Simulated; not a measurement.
# ScCuS2: how well frozen cores do

Does the method matter for ScCuS2? The same cell, functional and mesh are run with full-potential LAPW, PAW on the default files and datasets made for this crystal.

Method: DFT PBE, scalar-relativistic.

### 1 The system as given

Symmetry: P3m1, No. 156, trigonal system. The conventional cell has a = 3.733 Å, b = 3.733 Å, c = 6.098 Å, α = 90.00°, β = 90.00°, γ = 120.00°. Around Sc (site symmetry 3m) lie 6 S at 2.55 to 2.65 Å. Around Cu (site symmetry 3m) lie 4 S at 2.22 to 2.36 Å. S (site symmetry 3m) is surrounded by 1 Cu at 2.22 Å and 3 Sc at 2.55 Å. S (site symmetry 3m) is surrounded by 3 Cu at 2.36 Å and 3 Sc at 2.65 Å.

Structure file:

```xyz
4
Lattice="3.7333 0.0000 0.0000 -1.8666 3.2331 0.0000 0.0000 0.0000 6.0980" Properties=species:S:1:pos:R:3 pbc="T T T"
Sc    0.0000    0.0000    0.0000
Cu    0.0000    2.1554    2.5160
S     0.0000    2.1554    4.7320
S     1.8666    1.0777    1.5501
```

Structure: COD 1527295, as refined from experiment and not relaxed.

Atoms are numbered in the order of the input: Sc1, Cu2, S3, S4.

### 2 Full-potential LAPW

input.yaml

```yaml
crystal:
  lattice:
    - [3.7332988569, 0.0, 0.0]
    - [-1.8666494284, 3.23313165, 0.0]
    - [0.0, 0.0, 6.098]
  atoms:
    - { symbol: Sc, position: [0.0, 0.0, 0.0] }
    - { symbol: Cu, position: [0.3333333333, 0.6666666667, 0.4126] }
    - { symbol: S, position: [0.3333333333, 0.6666666667, 0.776] }
    - { symbol: S, position: [0.6666666667, 0.3333333333, 0.2542] }
kpoints:
  mp_grid: { grid: [10, 10, 6] }
  band_path:
    path:
      - [0.0, 0.0, 0.0]
      - [0.5, 0.0, 0.0]
      - [0.3333333333, 0.3333333333, 0.0]
      - [0.0, 0.0, 0.0]
      - [0.0, 0.0, 0.5]
      - [0.5, 0.0, 0.5]
      - [0.3333333333, 0.3333333333, 0.5]
      - [0.0, 0.0, 0.5]
      - [0.5, 0.0, 0.5]
    npoints: 8
scf:
  occupations: { method: fermi_dirac, width: 0.05 }
hamiltonian:
  xc: pbe
  pseudopotentials: { kind: all_electron, lapw: { basis_error: 0.001 } }
output:
  forces: true
  stress: true
  eigenvalues: true
  fatbands: true
  populations: true
  dos: { projected: true, de: 0.2, e_range: [-14, 8] }
```

What it wrote:

```text
Sc: projections on atomic orbitals take those of the free atom 1s2 2s2 2p6 3s2 3p6 3d1 4s2, of charge +0.00 (hamiltonian.pseudopotentials.projection_atoms)
Cu: projections on atomic orbitals take those of the free atom 1s2 2s2 2p6 3s2 3p6 3d10 4s1, of charge +0.00 (hamiltonian.pseudopotentials.projection_atoms)
S: projections on atomic orbitals take those of the free atom 1s2 2s2 2p6 3s2 3p4, of charge +0.00 (hamiltonian.pseudopotentials.projection_atoms)
LAPW: plane waves up to 9.205 Å⁻¹, error target 1.0e-3 eV per atom; small_component_spin mean_spin; S in spheres of 0.987 Å, 14 of its electrons in bands, Dirac shells []; Sc in spheres of 1.229 Å, 17 of its electrons in bands, Dirac shells []; Cu in spheres of 1.229 Å, 19 of its electrons in bands, Dirac shells []
Engine: dft
Pseudopotentials: kind: all_electron
Pseudopotential: Sc, LAPW, valence charge 17, Koelling and Harmon's equation, gaussian nucleus
Pseudopotential: Cu, LAPW, valence charge 19, Koelling and Harmon's equation, gaussian nucleus
Pseudopotential: S, LAPW, valence charge 14, Koelling and Harmon's equation, gaussian nucleus
Functional definition: PBE
  parameter kappa = 0.804
  parameter beta = 0.06672455060314922
  exchange = pbe_x(kappa = kappa, mu = beta*pi^2/3)
  correlation = pbe_c(beta = beta)
Crystal: 4 atoms, lattice volume = 73.604 Å³
Basis set: ecut = 322.8533249313255 eV, 989 PW (Γ), exchange–correlation at level 2
Bands: 39, of which v1, the nominal top of the filled ones, is band 32 counted from 1 (31 counted from 0)
Symmetry: 6 space group operations
Space group: P3m1 (ITA 156), of the structure as read, at distance tolerance 4.2e-5 Å
k-points: 72 of 600 (time reversal used)
Non-local potential: Sc, projectors of the file, none
Non-local potential: Cu, projectors of the file, none
Non-local potential: S, projectors of the file, none
Initial density: superposition of atomic densities (chi_scale 0.1, normalization cell, long waves kept (reshape's long-wave potential 0.08 eV rms))
Initial wavefunctions: plane waves of lowest kinetic energy (no species holds an atomic orbital)
Functional: x = pbe(κ = 0.804, μ = 0.2195149727645171), c = pbe(β = 0.06672455060314922)
iter 1 solved again at ethr=1.43e-2 eV; its pass at ethr=1.00e-1 eV (dr2=9.18e0 eV) is discarded
SCF iter   1: F=—  HF=-87562.525754 eV  |F-HF|=—  |Δ(HF+E_count)|=         —  Δρ=6.69e-2  dr2=9.19e0  ethr=1.43e-2  ⟨swp⟩=2.0  Hψ=18277  notcnv=0
preconditioner: auto → LDOS  [metal: Δε(μ)=0.087 eV  Ē_g=7.434 eV  σ=0.050 eV  W_gap=0.36  n_scr=22 (ndim 8)  ℏωp=22.1 eV  f_vac=0.040  D(μ)=0.68/eV (n_scr^D=2)  β→1.0]
SCF iter   2: F=—  HF=-87563.727169 eV  |F-HF|=—  |Δ(HF+E_count)|=    1.20e0  Δρ=4.58e-2  dr2=2.70e0  ethr=1.43e-2  ⟨swp⟩=3.0  Hψ=9106  notcnv=0
preconditioner: auto → Resta (q_TF=auto, 2.665 Å⁻¹)  ε∞=7.9  [insulator: Δε(μ)=0.625 eV  Ē_g=8.379 eV  σ=0.050 eV  W_gap=1.00  n_scr=22 (ndim 8)  ℏωp=22.1 eV  f_vac=0.084  D(μ)=0.00/eV (n_scr^D=0)  ε∞_Penn≈7.9  β→0.5]
SCF iter   3: F=—  HF=-87560.634644 eV  |F-HF|=—  |Δ(HF+E_count)|=    3.09e0  Δρ=1.56e-2  dr2=5.18e-1  ethr=4.22e-3  ⟨swp⟩=3.0  Hψ=8983  notcnv=0
SCF iter   4: F=—  HF=-87560.360520 eV  |F-HF|=—  |Δ(HF+E_count)|=         —  Δρ=8.09e-3  dr2=6.87e-2  ethr=8.09e-4  ⟨swp⟩=2.8  Hψ=8382  notcnv=0
the basis was enlarged: its passes take 467.5 KiB over the memory plan, 1 of 1 planned eigensolver slots
SCF iter   5: F=—  HF=-87560.356507 eV  |F-HF|=—  |Δ(HF+E_count)|=   4.01e-3  Δρ=3.65e-3  dr2=1.43e-2  ethr=1.07e-4  ⟨swp⟩=2.0  Hψ=8261  notcnv=0
SCF iter   6: F=—  HF=-87560.360665 eV  |F-HF|=—  |Δ(HF+E_count)|=   4.16e-3  Δρ=1.61e-3  dr2=6.51e-3  ethr=2.23e-5  ⟨swp⟩=2.0  Hψ=7841  notcnv=0
iter 7 solved again at ethr=3.58e-7 eV; its pass at ethr=1.02e-5 eV (dr2=2.29e-4 eV) is discarded
SCF iter   7: F=—  HF=-87560.358692 eV  |F-HF|=—  |Δ(HF+E_count)|=   1.97e-3  Δρ=4.30e-4  dr2=2.28e-4  ethr=3.58e-7  ⟨swp⟩=2.0  Hψ=13475  notcnv=0
SCF iter   8: F=—  HF=-87560.358758 eV  |F-HF|=—  |Δ(HF+E_count)|=   6.60e-5  Δρ=1.54e-4  dr2=3.11e-5  ethr=3.57e-7  ⟨swp⟩=3.0  Hψ=8109  notcnv=0
SCF iter   9: F=—  HF=-87560.358771 eV  |F-HF|=—  |Δ(HF+E_count)|=   1.30e-5  Δρ=4.04e-5  dr2=4.40e-6  ethr=4.86e-8  ⟨swp⟩=3.0  Hψ=8300  notcnv=0
SCF iter  10: F=—  HF=-87560.358772 eV  |F-HF|=—  |Δ(HF+E_count)|=   1.73e-7  Δρ=1.55e-5  dr2=2.65e-7  ethr=6.87e-9  ⟨swp⟩=3.0  Hψ=8015  notcnv=0
SCF iter  11: F=-87560.358772 eV  HF=-87560.358772 eV  |F-HF|=3.01e-8  |Δ(HF+E_count)|=   1.84e-7  Δρ=6.46e-6  dr2=6.04e-8  ethr=4.14e-10  ⟨swp⟩=3.0  Hψ=8404  notcnv=0
SCF 1 converged in 11 iterations: F = -87560.358772 eV  dr2 = 6.04e-8
NSCF: frozen V_eff on 65 k-points
SCF converged after 11 iterations
Free energy (F): -87560.358772 eV
Harris-Foulkes:  -87560.358772 eV  (|F-HF|=3.01e-8)
Internal energy: -87560.358768 eV  (E = F + TS)
E sigma→0 (E₀):  -87560.358770 eV
Entropy (-TS):   -0.000003 eV (-0.001 meV/atom)
Fermi energy:    10.054893 eV
--- Per-component energies (eV) ---
  E_band       = -5330.584582
  E_kinetic    = 88609.212579
  E_xc         = -4302.682749
  E_electrostatic = -171866.888598  (all electrons and nuclei)
  E_smearing   = -0.000003  (= −TS)
  E_closure    = 0.000000  (closes the sum)
  E_atoms      = -87538.691133  (free atoms, spherical and without spin; not in F)
  Σ components = -87560.358772   (vs F -87560.358772, Δ=0.00e0)
  Basis errors (estimates in eV, not in F): energy 4.0e-4 per atom: plane waves 3.5e-4 (2.0e-4 summed), levels above the bands 1.4e-52, relativity 4.1e-8, radial functions 4.7e-5, core shells 9.8e-7; eigenvalues (radial functions only) 1.5e-6; not estimated: angular momenta, meshes, grids; target (lapw.basis_error) 1.0e-3; muffin-tin radii S 0.987 Å, Sc 1.229 Å, Cu 1.229 Å
--- Forces (eV/Å), atoms counted from 1 ---
  atom   1  Sc    -0.00000000     0.00000000     0.02489030
  atom   2  Cu    -0.00000000     0.00000000    -0.40794190
  atom   3  S      0.00000000    -0.00000000     0.24854866
  atom   4  S     -0.00000000     0.00000000     0.13454207
  max |Σ_I F_I| component: 3.91e-5 eV/Å
--- Stress (GPa, compression-positive) ---
        0.069761      -0.000000       0.000000
       -0.000000       0.069761      -0.000000
        0.000000      -0.000000       0.029932
  P = ⅓ Tr σ = 0.0565 GPa (0.565 kbar)
--- Band table (eV; the first three rows and the last of 72) ---
  k-point 0: bands = ["-373.4731", "-373.4662", "-373.4662", "-196.1697", "-195.4085", "-140.9534", "-140.9534", "-140.9251", "-140.1995", "-140.1664", "-140.1664", "-102.2504", "-59.6791", "-59.6345", "-59.6345", "-40.2530", "-18.9011", "-18.8228", "-18.8228", "-4.3594", "-2.8515", "3.8391", "5.6555", "5.6555", "6.2749", "7.0891", "7.0891", "7.6867", "7.6867", "9.4734", "9.6251", "9.6251", "11.1777", "11.1777", "11.2279", "12.1470", "12.8363", "12.8363", "14.4555"]
  k-point 1: bands = ["-373.4731", "-373.4662", "-373.4662", "-196.1697", "-195.4085", "-140.9534", "-140.9534", "-140.9251", "-140.1994", "-140.1664", "-140.1664", "-102.2504", "-59.6791", "-59.6345", "-59.6345", "-40.2530", "-18.9012", "-18.8228", "-18.8228", "-4.3173", "-2.9239", "3.9983", "5.6412", "5.6412", "6.2035", "7.1101", "7.1101", "7.7361", "7.7361", "9.0949", "9.5055", "9.5055", "11.1566", "11.1566", "11.3777", "12.4726", "12.9983", "12.9983", "14.5749"]
  k-point 2: bands = ["-373.4731", "-373.4662", "-373.4662", "-196.1697", "-195.4085", "-140.9534", "-140.9534", "-140.9251", "-140.1995", "-140.1664", "-140.1664", "-102.2504", "-59.6791", "-59.6345", "-59.6345", "-40.2530", "-18.9013", "-18.8228", "-18.8228", "-4.2194", "-3.0804", "4.3863", "5.6142", "5.6142", "5.9818", "7.1430", "7.1430", "7.8673", "7.8673", "8.5523", "9.2496", "9.2496", "11.1278", "11.1278", "11.4979", "13.0970", "13.3241", "13.3241", "14.9942"]
  k-point 71: bands = ["-373.4731", "-373.4662", "-373.4662", "-196.1697", "-195.4085", "-140.9534", "-140.9534", "-140.9251", "-140.1995", "-140.1664", "-140.1664", "-102.2504", "-59.6790", "-59.6349", "-59.6348", "-40.2442", "-18.9044", "-18.8834", "-18.8757", "-3.3342", "-2.5791", "3.8133", "4.6078", "5.2486", "5.9652", "6.3655", "6.5365", "7.4420", "7.6179", "8.2027", "8.3273", "8.4765", "11.4113", "11.6291", "12.0439", "12.9646", "13.6093", "15.0214", "15.5545"]
--- Löwdin populations: 4 sites ---
  site symbol       q [e]
     0     Sc     20.1956
     1     Cu     28.3350
     2      S     16.5628
     3      S     16.6682
  spilling = 0.002906 (of n_electrons = 82.000000)
```

Run time: 2.4 min. Hardware: 1 thread, shared host.

Result: pressure 0.06 GPa; gap 0.87 eV, indirect from Γ to L; largest force 0.408 eV/Å.

At the corners of the path (eV, zero at the valence-band top):

| point | band 29 | band 30 | band 31 | band 32 | band 33 | band 34 | band 35 |
| --- | --- | --- | --- | --- | --- | --- | --- |
| Γ | -1.94 | -0.15 | 0.00 | 0.00 | 1.55 | 1.55 | 1.60 |
| M | -1.83 | -1.79 | -1.66 | -1.17 | 1.18 | 2.58 | 2.70 |
| K | -1.84 | -1.80 | -1.35 | -1.04 | 1.93 | 2.35 | 2.52 |
| Γ | -1.94 | -0.15 | 0.00 | 0.00 | 1.55 | 1.55 | 1.60 |
| A | -1.67 | -1.29 | -0.52 | -0.52 | 1.49 | 1.49 | 1.91 |
| L | -1.94 | -1.64 | -0.89 | -0.79 | 0.87 | 2.54 | 2.68 |
| H | -2.01 | -1.41 | -1.29 | -1.21 | 1.90 | 2.01 | 2.30 |
| A | -1.67 | -1.29 | -0.52 | -0.52 | 1.49 | 1.49 | 1.91 |
| L | -1.94 | -1.64 | -0.89 | -0.79 | 0.87 | 2.54 | 2.68 |

States per cell, counted by energy window (eV from the valence-band top, on a grid of 0.20 eV):

| from | to | total | S 3p | Cu 3d | Sc 3d |
| --- | --- | --- | --- | --- | --- |
| -10 | -9 | 0.00 | 0.00 | 0.00 | 0.00 |
| -9 | -8 | 0.00 | 0.00 | 0.00 | 0.00 |
| -8 | -7 | 0.00 | 0.00 | 0.00 | 0.00 |
| -7 | -6 | 0.08 | 0.05 | 0.00 | 0.01 |
| -6 | -5 | 1.89 | 1.27 | 0.12 | 0.14 |
| -5 | -4 | 3.48 | 2.39 | 0.65 | 0.23 |
| -4 | -3 | 4.08 | 2.47 | 1.17 | 0.33 |
| -3 | -2 | 3.83 | 1.39 | 2.08 | 0.29 |
| -2 | -1 | 5.72 | 1.04 | 4.10 | 0.37 |
| -1 | 0 | 2.91 | 1.04 | 1.58 | 0.19 |
| 0 | 1 | 0.01 | 0.00 | 0.00 | 0.00 |
| 1 | 2 | 2.44 | 0.19 | 0.09 | 1.96 |
| 2 | 3 | 4.11 | 0.32 | 0.04 | 3.38 |
| 3 | 4 | 3.48 | 0.60 | 0.03 | 2.10 |
| 4 | 5 | 1.19 | 0.16 | 0.01 | 0.20 |

### 3 PAW on the default files

Edit input.yaml of step 2 so:

```diff
@@ -28,3 +28,3 @@
   xc: pbe
-  pseudopotentials: { kind: all_electron, lapw: { basis_error: 0.001 } }
+  pseudopotentials: { kind: paw }
 output:
@@ -33,4 +33,5 @@
   eigenvalues: true
-  fatbands: true
+  efg: { contact_densities: true }
   populations: true
+  bader: true
   dos: { projected: true, de: 0.2, e_range: [-14, 8] }
```

What it wrote (excerpt; [...] marks lines left out):

```text
[...]
Pseudopotentials: kind: paw
Pseudopotential: Sc, paw, valence charge 11, recommended cutoff 420 eV (normal)
Pseudopotential: Cu, paw, valence charge 19, recommended cutoff 420 eV (normal)
Pseudopotential: S, paw, valence charge 6, recommended cutoff 420 eV (normal)
[... 1 set-up line as earlier in the session ...]
[...]
Crystal: 4 atoms, lattice volume = 73.604 Å³
Basis set: ecut = 420 eV, 1449 PW (Γ), exchange–correlation on 50×50×90 points (8 copies of the dense FFT grid, shifted against one another)
Bands: 26, of which v1, the nominal top of the filled ones, is band 21 counted from 1 (20 counted from 0)
[... 2 set-up lines as earlier in the session ...]
k-points: 72 of 600 (time reversal used)
[...]
  atom   2  Cu V_zz =    -2.151952   η = 0.0000   by run symmetry: allowed
            electrostatic potential = -3755.482890 V   contact ρ = 147548.349955 e/Å³
  atom   3  S  V_zz =    +3.711182   η = 0.0000   by run symmetry: allowed
            electrostatic potential = -1635.031183 V   contact ρ = 19764.616830 e/Å³
  atom   4  S  V_zz =    -3.097953   η = 0.0000   by run symmetry: allowed
            electrostatic potential = -1634.152027 V   contact ρ = 19764.430370 e/Å³
--- Band table (eV; the first three rows and the last of 72) ---
[... band rows left out ...]
[...]
--- Löwdin populations: 4 sites ---
  site symbol       q [e]
     0     Sc     10.2176
     1     Cu     18.3565
     2      S      6.5387
     3      S      6.6448
  spilling = 0.005772 (of n_electrons = 42.000000)
--- Bader charges: 4 sites ---
  site symbol  charge [e]  shift [e]
     0     Sc      1.7619     0.0004
     1     Cu      0.5083     0.0006
     2      S     -1.1235     0.0002
     3      S     -1.1467     0.0012
  estimated error of the sums over rays = 4.0e-4 e
```

It took 50 s on 1 thread, shared host.

This run gives: pressure 0.04 GPa; gap 0.87 eV, indirect from Γ to L; largest force 0.411 eV/Å; Vzz Sc1 0.44 (η = 0.00), Cu2 -2.15 (η = 0.00), S3 3.71 (η = 0.00), S4 -3.10 (η = 0.00) (10²¹ V/m²).

| atom | Bader charge (e) | basin volume (Å³) |
| --- | --- | --- |
| Sc1 | +1.76 | 10.43 |
| Cu2 | +0.51 | 13.98 |
| S3 | -1.12 | 26.50 |
| S4 | -1.15 | 22.70 |

### 4 Datasets made for this crystal

Edit input.yaml of step 3 so:

```diff
@@ -28,3 +28,3 @@
   xc: pbe
-  pseudopotentials: { kind: paw }
+  pseudopotentials: { kind: all_electron, datasets: crystal }
 output:
@@ -34,4 +34 @@
   efg: { contact_densities: true }
-  populations: true
-  bader: true
-  dos: { projected: true, de: 0.2, e_range: [-14, 8] }
```

What it wrote (excerpt; [...] marks lines left out):

```text
[...]
[... 1 set-up line as earlier in the session ...]
Pseudopotential: Sc, paw, valence charge 11, recommended cutoff 320 eV (normal), Koelling and Harmon's equation, gaussian nucleus
Pseudopotential: Cu, paw, valence charge 19, recommended cutoff 320 eV (normal), Koelling and Harmon's equation, gaussian nucleus
Pseudopotential: S, paw, valence charge 6, recommended cutoff 320 eV (normal), Koelling and Harmon's equation, gaussian nucleus
[... 1 set-up line as earlier in the session ...]
[...]
Crystal: 4 atoms, lattice volume = 73.604 Å³
Basis set: ecut = 320 eV, 989 PW (Γ), exchange–correlation on 48×48×72 points (8 copies of the dense FFT grid, shifted against one another)
Bands: 21, of which v1, the nominal top of the filled ones, is band 17 counted from 1 (16 counted from 0)
[... 2 set-up lines as earlier in the session ...]
[...]
--- PAW observables at the nuclei: V_zz in 10²¹ V/m², potentials from the cell's mean, atoms counted from 1 ---
  atom   1  Sc V_zz =    +0.454020   η = 0.0000   by run symmetry: allowed
            electrostatic potential = -2367.817102 V   contact ρ = 48602.139787 e/Å³
  atom   2  Cu V_zz =    -2.154749   η = 0.0000   by run symmetry: allowed
            electrostatic potential = -3755.360520 V   contact ρ = 147620.033782 e/Å³
  atom   3  S  V_zz =    +3.691300   η = 0.0000   by run symmetry: allowed
            electrostatic potential = -1634.868909 V   contact ρ = 19782.709673 e/Å³
  atom   4  S  V_zz =    -3.086032   η = 0.0000   by run symmetry: allowed
            electrostatic potential = -1634.039242 V   contact ρ = 19782.523160 e/Å³
--- Band table (eV; the first three rows and the last of 72) ---
  k-point 0: bands = ["-40.2532", "-18.9013", "-18.8230", "-18.8230", "-4.3594", "-2.8515", "3.8391", "5.6556", "5.6556", "6.2750", "7.0892", "7.0892", "7.6868", "7.6868", "9.4735", "9.6252", "9.6252", "11.1775", "11.1775"]
[...]
```

It took 73 s on 1 thread, shared host.

Result: pressure 0.05 GPa; gap 0.87 eV, indirect from Γ to L; largest force 0.408 eV/Å; Vzz Sc1 0.45 (η = 0.00), Cu2 -2.15 (η = 0.00), S3 3.69 (η = 0.00), S4 -3.09 (η = 0.00) (10²¹ V/m²).

| atom | contact density (e/Å³) |
| --- | --- |
| Sc1 | 48602.14 |
| Cu2 | 147620 |
| S3 | 19782.71 |
| S4 | 19782.52 |

### 5 Side by side

Highest filled and lowest empty level at the labelled points (eV from each run's valence-band top):

| point | LAPW top | LAPW bottom | PAW top | PAW bottom | crystal datasets top | crystal datasets bottom |
| --- | --- | --- | --- | --- | --- | --- |
| Γ | 0.00 | 1.55 | 0.00 | 1.55 | 0.00 | 1.55 |
| M | -1.17 | 1.18 | -1.17 | 1.18 | -1.17 | 1.18 |
| K | -1.04 | 1.93 | -1.04 | 1.93 | -1.04 | 1.93 |
| Γ | 0.00 | 1.55 | 0.00 | 1.55 | 0.00 | 1.55 |
| A | -0.52 | 1.49 | -0.52 | 1.49 | -0.52 | 1.49 |
| L | -0.79 | 0.87 | -0.79 | 0.87 | -0.79 | 0.87 |
| H | -1.21 | 1.90 | -1.21 | 1.90 | -1.21 | 1.90 |
| A | -0.52 | 1.49 | -0.52 | 1.49 | -0.52 | 1.49 |
| L | -0.79 | 0.87 | -0.79 | 0.87 | -0.79 | 0.87 |

| method | pressure (GPa) | gap (eV) | largest force (eV/Å) | Vzz Sc1 (10²¹ V/m²) | Vzz Cu2 (10²¹ V/m²) | Vzz S3 (10²¹ V/m²) | SCF cycles, all passes |
| --- | --- | --- | --- | --- | --- | --- | --- |
| LAPW | 0.06 | 0.87 | 0.408 | – | – | – | 11 |
| PAW | 0.04 | 0.87 | 0.411 | 0.44 | -2.15 | 3.71 | 8 |
| crystal datasets | 0.05 | 0.87 | 0.408 | 0.45 | -2.15 | 3.69 | 12 |

### 6 Outcome

| quantity | value |
| --- | --- |
| pressure | LAPW 0.06, PAW 0.04, crystal datasets 0.05 GPa |
| gap (LAPW) | 0.87 eV, indirect from Γ to L |
| largest force | LAPW 0.408, PAW 0.411, crystal datasets 0.408 eV/Å |
| Bader charges (PAW) | Sc1 +1.76, Cu2 +0.51, S3 -1.12, S4 -1.15 e |

**Reading.** The pressure is within half a GPa of zero, so the volume is close to equilibrium at this level. The gap is 0.87 eV, indirect from Γ to L. It is the Kohn-Sham gap of a semilocal functional, which mostly lies below the gap found in experiment. Cu 3d states make 55 % of the projected weight in the top eV of the valence band. The projection holds only the free atom's occupied shells (Sc 4s, Sc 3d, Cu 4s, Cu 3d, S 3s, S 3p in this range). The field gradient at S3, the largest by crystal datasets, is 3.71 by PAW and 3.69 by crystal datasets (10²¹ V/m²), within 5 %. In pressure, PAW differs from LAPW by -0.02 GPa and less than 0.01 eV in the gap. The forces differ by at most 3 meV/Å in a component, on a largest force of 0.408 eV/Å. LAPW took about 2.9 times as long as PAW (2.4 min against 50 s, on a shared host and with the outputs that each input asks for).
